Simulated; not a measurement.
# ZrO2 at a changed volume — field gradients at the nuclei

The cell is a measured structure from the Crystallography Open Database (COD), relaxed with PBE at fixed cell and then changed (volume scaled by 1.02, ions relaxed).

```cif
data_ZrO2
_symmetry_space_group_name_H-M 'P4_2/nmc:1'
_symmetry_Int_Tables_number 137
_cell_length_a 3.6199
_cell_length_b 3.6199
_cell_length_c 5.2113
_cell_angle_alpha 90.000
_cell_angle_beta 90.000
_cell_angle_gamma 90.000
loop_
_atom_site_label
_atom_site_type_symbol
_atom_site_symmetry_multiplicity
_atom_site_Wyckoff_symbol
_atom_site_fract_x
_atom_site_fract_y
_atom_site_fract_z
Zr Zr 2 a 0.0000 0.0000 0.0000
O O 4 d 0.0000 0.5000 0.1970
```

One atom of each set is listed.

All values are calculated (DFT, PBE, plane waves and PAW, scalar-relativistic, 420 eV cutoff, Γ-centred 8×8×6 k-points, Fermi–Dirac smearing 0.02 eV), not measured.

V_zz is the principal component of the electric field gradient with the largest magnitude, η = (V_xx − V_yy)/V_zz and C_Q = eQV_zz/h.

91Zr: I = 5/2, Q = -176.0 mb; ¹⁷O: I = 5/2, Q = -25.58 mb. Q values from Pyykkö, Mol. Phys. 116, 1328 (2018).

Problem. What field gradients does the calculation give at each kind of site?

Solution. 

| site | atoms | first shell | V_zz (10²¹ V/m²) | η | C_Q (MHz) |
| --- | --- | --- | --- | --- | --- |
| Zr | 2 | 8 O at 2.08–2.40 Å | 6.12 | 0.00 | -26.0 |
| O | 4 | 4 Zr at 2.08–2.40 Å | 0.91 | 0.30 | -0.564 |

An axis of threefold or higher order runs through Zr, so V_zz lies along it and η is zero.

Without spin–orbit coupling (the program notes it for Zr) the gradients can shift by some per cent, and by up to a factor of two, as the program warns.

The relaxation (3 steps) took 12 s of wall time (12 s of CPU time) and 0.49 GiB at its peak, on 1 thread of Intel Xeon 6975P-C (Granite Rapids) (x86_64; 16 cores open to the job, memory cap 3.0 GiB, no GPU), a shared host with a load of 0.6 a core.
